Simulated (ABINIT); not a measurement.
Runs of ABINIT 10.8.3 (patched build) on YbP. It takes space group Fm-3m (No. 225, cubic). The conventional cell has a = 5.551 Å, b = 5.551 Å, c = 5.551 Å, α = 90.00°, β = 90.00°, γ = 90.00°. Yb (site symmetry m-3m) has 6 P at 2.78 Å as nearest neighbours. P (site symmetry m-3m) has 6 Yb at 2.78 Å as nearest neighbours. 

```tsv
task	level	potentials or basis	U	cell	cell freedom (optcell)	optimiser (ionmov)	cutoff smearing ecutsm (Ha)	force stop (Ha/bohr)	double counting (usepawu)	gap on the mesh (eV)	pressure (GPa)	moment (μB)	relaxed volume (Å³/atom)
relaxation of cell and atoms	PBEsol	JTH PAW PBE v2.0	-	relaxed	2	2	0.5	2e-05	-	none	0.0	0.00	(a)
single point	PBEsol	JTH PAW PBE v2.0	-	cell relaxed	-	-	-	-	-	none	-0.1	0.00	-
single point	LDA+U	JTH PAW LDA v2.0	Yb f U = 5 eV	cell relaxed	-	-	-	-	1	none	-0.1	0.00	-
relaxation of cell and atoms	LDA+U	JTH PAW LDA v2.0	Yb f U = 5 eV	relaxed	2	2	0.5	2e-05	1	none	0.0	0.00	21.30
```

Alike in all rows: spin collinear, ferromagnetic start; k mesh 6 × 6 × 6; cutoff (eV) 544; smearing fermi-dirac 0.05 eV.

Q: Estimate the missing entries.

A: (a) 21.37.

Caveats: spin-orbit coupling is left out, which moves the levels of the heavy elements; Libxc's GGAs can fail where the two spin gradients oppose each other (some runs); small starting moments can end in a higher magnetic state in this program (some runs); the PAW data sets were made with another functional, which shifts forces and pressure a little (some runs); without U or exact exchange the f levels are misplaced, which can close gaps and shift moments and volumes (some runs).

A k mesh can miss the band edges, and the runs leave out spin-orbit coupling on Yb.

A gap of «none» marks a metal or a gap under the smearing width.

Wall time of the runs with 2 atoms in the input: LDA+U single point, 63 s; PBEsol single point, 2 min; LDA+U cell relaxation, 3.3 min; PBEsol cell relaxation, 6 min. They ran on one thread of Arm Neoverse V1 or Intel Xeon 6975P-C (Granite Rapids). Launch command: `abinit run.abi > log 2>&1`. The times give a sense of scale, and aren't a controlled comparison. The hosts were shared with other jobs, which can slow a run.
